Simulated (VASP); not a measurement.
Here is a VASP 6.6.1 calculation.

INCAR

```
ALGO = Normal
EDIFF = 1E-7
EDIFFG = -0.002
ENCUT = 700
GGA = PS
IBRION = 2
ISIF = 3
ISMEAR = 0
KPAR = 4
LASPH = T
LCHARG = F
LREAL = F
LWAVE = F
NELM = 60
NSW = 80
PREC = Accurate
SIGMA = 0.1
```

File KPOINTS:

```
k-points
0
Gamma
  15 15 12
```

The input POSCAR:

```
NbB2
1.0
    3.0860000000      0.0000000000      0.0000000000
   -1.5430000000      2.6725544000      0.0000000000
    0.0000000000      0.0000000000      3.3060000000
Nb B
1 2
Direct
    0.0000000000      0.0000000000      0.0000000000
    0.3333333300      0.6666666700      0.5000000000
    0.6666666700      0.3333333300      0.5000000000
```

Potentials or basis: VASP PAW PBE potentials, release 64 (Nb_sv, B).

Run with:

```console
$ cat potpaw_PBE.64/Nb_sv/POTCAR potpaw_PBE.64/B/POTCAR > POTCAR
$ mpirun -np 4 vasp_std > vasp.out
```

**Question.** Estimate the relaxed volume.

**Answer.** 9.09 Å³/atom.

**Question.** Predict the space group after relaxing (to 0.05 Å).

**Answer.** P6/mmm (No. 191).

**Question.** Estimate the band gap on the k mesh.

**Answer.** None (metal or under the smearing width).

**Question.** Predict the relaxed cell.

**Answer.** a = 3.095 Å, b = 3.095 Å, c = 3.289 Å, α = 90.00°, β = 90.00°, γ = 120.00°.

Step by step:
```tsv
step	energy change (eV)	largest force (eV/Å)	pressure (GPa)	volume (Å³)
1	0.0000	0.0000	0.31	27.27
2	-0.0010	0.0000	-0.58	27.34
3	-0.0010	0.0000	-0.57	27.33
4	-0.0010	0.0000	0.63	27.22
5	-0.0012	0.0000	0.00	27.28
```

Caveat: the PAW data sets were made with another functional, which shifts forces and pressure a little.

Timing: the PBEsol cell relaxation behind this (3 atoms in its input) took 72 s of wall time on 4 MPI ranks of Intel Xeon 6975P-C (Granite Rapids). The host was shared with other jobs, which can slow a run.
